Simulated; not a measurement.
## Equation of state of Rb₂PtCl₆ and its gap

A database entry relaxed whole under r2SCAN (Fm-3m):

```yaml
crystal:
  lattice:
    - [0.00000, 4.99411, 4.99411]
    - [4.99411, 0.00000, 4.99411]
    - [4.99411, 4.99411, 0.00000]
  atoms:
    - { symbol: Rb, position: [0.25000, 0.25000, 0.25000] }
    - { symbol: Rb, position: [0.75000, 0.75000, 0.75000] }
    - { symbol: Pt, position: [0.00000, 0.00000, 0.00000] }
    - { symbol: Cl, position: [0.76623, 0.23377, 0.23377] }
    - { symbol: Cl, position: [0.23377, 0.76623, 0.23377] }
    - { symbol: Cl, position: [0.23377, 0.76623, 0.76623] }
    - { symbol: Cl, position: [0.76623, 0.23377, 0.76623] }
    - { symbol: Cl, position: [0.23377, 0.23377, 0.76623] }
    - { symbol: Cl, position: [0.76623, 0.76623, 0.23377] }
```

The cell was scaled uniformly, its shape held, and the atoms relaxed at each volume with plane-wave PAW DFT (r2SCAN, 500 eV, 6×6×6 Γ-centred mesh, fermi-dirac occupations of width 0.020 eV; no spin, no spin-orbit coupling). One row is withheld.

| volume (Å³/atom) | energy over the lowest (meV/atom) | pressure (GPa) | gap over mesh and path (eV) |
| --- | --- | --- | --- |
| 26.019 | 5.5 | 1.15 | 2.027 |
| 26.573 | 2.3 | 0.70 | 2.066 |
| 27.126 | 0.5 | 0.32 | 2.104 |
| 27.680 | 0.0 | 0.02 | 2.143 |
| 28.233 | 0.5 | -0.28 | 2.174 |
| 28.787 | ? | ? | ? |
| 29.341 | 4.1 | -0.72 | 2.237 |

Fit the pressures of the other rows to the third-order Birch-Murnaghan form.

With f = [(V₀/V)^(2/3) − 1]/2 and P = 3B₀f(1 + 2f)^(5/2)[1 + 3(B₀′ − 4)f/2], least squares gives V₀ = 27.69 Å³ an atom, B₀ = 15.1 GPa and B₀′ = 6.4; the rows miss the fit by 0.02 GPa. The slope of the energies differs from these pressures by less than 0.05 GPa.

How does the gap move with volume?

A parabola in ln(V/V₀) through the other rows has the slope dE_g/d ln V = +1.7 eV at V₀, so by B₀ the gap moves by -116 meV a GPa: it narrows under pressure.

What does the withheld row hold?

The fit gives -0.52 GPa at 28.787 Å³; the run gave -0.52 GPa and 1.9 meV an atom. Its gap is 2.206 eV, against 2.207 eV from the parabola.

Caveats: the shape of the cell was held; 0 K, fixed nuclei; the symmetry was kept, and this need not be the phase that is stable at 0 K; one mesh for all volumes; r2SCAN gaps lie as a rule under measured ones; the slope of the gap can be off by tens of per cent, more where shallow d levels or spin-orbit coupling act on the edges; no spin-orbit coupling, which narrows gaps of heavier elements; pressure is positive in compression.

Run times: 8 timed runs behind this (inputs of 9 atoms) needed 17 to 28 s of wall time each (median 25 s), on 4 threads of AMD EPYC 9R14 (Zen 4). Launch command: `dft run input.yaml --threads 4 --pin off --max-ram 10240MiB --backend cpu --events-out ev --progress --plain --runs-dir out`. The hosts were shared, so the times are rough. The program was a development build.
